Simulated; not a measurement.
Wanted: the native input for a run.

* Task: relaxation of cell and atoms
* Functional: PBEsol
* Potentials or basis: all-electron LAPW, scalar-relativistic
* Basis error allowed: 0.001 eV/atom
* k mesh: 9 × 9 × 9
* Occupations: fermi-dirac, width 0.05 eV
* Spin: no spin polarisation
* Target pressure: 2 GPa

AlAs:

```
As Al
1.0
     0.00000    2.64846    2.64846
     2.64846    0.00000    2.64846
     2.64846    2.64846    0.00000
As Al
1 1
Direct
  0.00000 0.00000 0.00000
  0.50000 0.50000 0.50000
```

Measurements of this composition are mostly on another form, of space group No. 216.

One way to write it, as run:

input.yaml

```yaml
crystal:
  lattice:
    - [0.0, 2.648456, 2.648456]
    - [2.648456, 0.0, 2.648456]
    - [2.648456, 2.648456, 0.0]
  atoms:
    - { symbol: As, position: [0.0, 0.0, 0.0] }
    - { symbol: Al, position: [0.5, 0.5, 0.5] }
kpoints:
  mp_grid: { grid: [9, 9, 9] }
scf:
  occupations: { method: fermi_dirac, width: 0.05 }
hamiltonian:
  xc: pbesol
  pseudopotentials: { kind: all_electron, lapw: { basis_error: 0.001 } }
output:
  forces: true
  stress: true
relax:
  f_tol: 0.02
  max_steps: 60
  cell: { p_target: 2.0 }
```

Potentials or basis: all-electron LAPW, scalar-relativistic.

Command:

```bash
$ dft run input.yaml --threads 1 --pin off --max-ram 3072MiB --backend cpu --events-out ev --progress --plain --runs-dir out
```

It gave:

```yaml
Relaxed_volume: 17.66 Å³/atom
Relaxed_cell: a = 3.683 Å, b = 3.683 Å, c = 3.683 Å, α = 60.00°, β = 60.00°, γ = 60.00°
Space_group_after_relaxing_to_0.05_Å: Fm-3m (No. 225)
Energy_change_on_relaxing_the_enthalpy_is_what_falls: -1.9 meV/atom
Ionic_steps: 5
Pressure_after_relaxing: 2.0 GPa
```

Wall time 16 s on 1 thread of Arm Neoverse V1, with other jobs on the host, peak memory 0.27 GiB.
